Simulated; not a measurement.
The system is CaMg2Bi2.

```
Bi Ca Mg
1.0
     4.73000    0.00000    0.00000
    -2.36500    4.09630    0.00000
     0.00000    0.00000    7.68000
Bi Ca Mg
2 1 2
Direct
  0.66667 0.33333 0.75780
  0.33333 0.66667 0.24220
  0.00000 0.00000 0.00000
  0.66667 0.33333 0.37010
  0.33333 0.66667 0.62990
```

* Program: an electronic-structure code
* Task: relaxation of cell and atoms
* Functional: PBE
* Potentials or basis: built-in PAW
* Cutoff: 420 eV (not typed: the program's choice for these potentials)
* k mesh: 7 × 7 × 4
* Occupations: fermi-dirac, width 0.05 eV
* Spin: no spin polarisation

At the start: volume 29.76 Å³/atom.

Q: Where does the relaxation end?

A: It ends after 5 steps and the volume is 30.72 Å³/atom (+3.2 %); space group P-3m1 (No. 164, to 0.05 Å).

The path:
```csv
step,energy change (eV),largest force (eV/Å),volume (Å³)
1,0.0000,0.1503,148.80
2,-0.0215,0.0907,154.15
3,-0.0235,0.0154,153.86
4,-0.0236,0.0033,153.60
5,-0.0240,0.0033,153.60
```

Final structure:
```yaml
crystal:
  lattice:
    - [4.79084, 0.00000, 0.00000]
    - [-2.39542, 4.14899, 0.00000]
    - [0.00000, 0.00000, 7.72742]
  atoms:
    - { symbol: Bi, position: [0.66667, 0.33333, 0.76053] }
    - { symbol: Bi, position: [0.33333, 0.66667, 0.23947] }
    - { symbol: Ca, position: [0.00000, 0.00000, 0.00000] }
    - { symbol: Mg, position: [0.66667, 0.33333, 0.37197] }
    - { symbol: Mg, position: [0.33333, 0.66667, 0.62803] }
```

Caveat: the plane-wave basis is chosen anew once the cell has moved, so the energies of steps on either side of that aren't comparable.

Run time: the PBE cell relaxation behind this (5 atoms in its input) needed 72 s of wall time on 2 threads of Intel Xeon at 2.5 GHz (Skylake/Cascade Lake), with a peak memory of 0.52 GiB. Launch command: `dft run input.yaml --threads 2 --pin off --max-ram 5632MiB --backend cpu --events-out ev --progress --plain --runs-dir out`. The host was shared, and the program was a development build.
